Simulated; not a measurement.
**H in Ti**

Level of theory: DFT PBE, scalar-relativistic, plane waves, PAW.

Cutoff 420 eV; k points 12×12×8 on the computed 2-atom cell (Γ-centred); Gaussian smearing, width 0.10 eV; no spin polarisation for the host; each changed cell takes a mesh and smearing chosen by its own gap and starts from the host's moments or customary ones, or runs without spin. Cells and atoms are relaxed to the nearest stationary point that keeps the symmetry of their start (forces under 0.02 to 0.04 eV/Å, stress under 0.1 to 0.2 GPa); energies are at zero smearing, without zero-point or thermal terms.

Relaxed host (gap on the mesh 0 eV):

```
CELL_PARAMETERS angstrom
2.93749 0.00000 0.00000
-1.46875 2.54394 0.00000
0.00000 0.00000 4.65641
ATOMIC_POSITIONS crystal
Ti 0.33333 0.66667 0.25000
Ti 0.66667 0.33333 0.75000
```

Cases: (1) 2 H in a 1×1×1 repeat of the cell, at (0.000 0.000 0.500), (0.000 0.000 0.000) in fractions of that repeat, 2.06 Å from the nearest atom of the relaxed host; (2) 2 H in a 1×1×1 repeat of the cell, at (0.333 0.667 0.750), (0.667 0.333 0.250) in fractions of that repeat, 1.70 Å from the nearest atom of the relaxed host; (3) 1 H in a 2×2×1 repeat of the cell, at (0.000 0.000 0.500) in fractions of that repeat, 2.06 Å from the nearest atom of the relaxed host; (4) 1 H in a 2×2×1 repeat of the cell, at (0.167 0.333 0.750) in fractions of that repeat, 1.70 Å from the nearest atom of the relaxed host.

**Question.** Give the energy per H taken from half an H2 molecule (negative: uptake is favourable), the swelling and the final surroundings.

**Answer.**
```json
{"case": "1", "formula": "TiH", "energy per H (eV)": "-0.56", "ΔV (%)": "+7.2", "principal strains (%)": "+5.7 +0.7 +0.7", "nearest host atoms of the first H": "6 (Ti) from 2.11 Å"}
{"case": "2", "formula": "TiH", "energy per H (eV)": "-0.45", "ΔV (%)": "+13.7", "principal strains (%)": "+14.5 +14.5 -13.3", "nearest host atoms of the first H": "5 (Ti) from 1.94 Å"}
{"case": "3", "formula": "Ti8H", "energy per H (eV)": "-0.45", "ΔV (%)": "+1.1", "principal strains (%)": "+0.4 +0.4 +0.4", "nearest host atoms of the first H": "6 (Ti) from 2.10 Å"}
{"case": "4", "formula": "Ti8H", "energy per H (eV)": "-0.21", "ΔV (%)": "+2.5", "principal strains (%)": "+1.7 +1.7 -0.9", "nearest host atoms of the first H": "3 (Ti) from 1.80 Å"}
```

Each ion keeps what symmetry its start has, so a lower place off a symmetric site can be missed, above all for H.

Relaxed structure of case 1, the lowest per ion:

```yaml
crystal:
  lattice:
    - [2.95907, 0.00000, 0.00000]
    - [-1.47954, 2.56263, 0.00000]
    - [0.00000, 0.00000, 4.92076]
  atoms:
    - { symbol: Ti, position: [0.33333, 0.66667, 0.25000] }
    - { symbol: Ti, position: [0.66667, 0.33333, 0.75000] }
    - { symbol: H, position: [0.00000, 0.00000, 0.50000] }
    - { symbol: H, position: [0.00000, 0.00000, 0.00000] }
```

Cost: 5 runs of about 3.1 core-minutes in all, on AMD EPYC 7B13 (Zen 3) (shared hosts).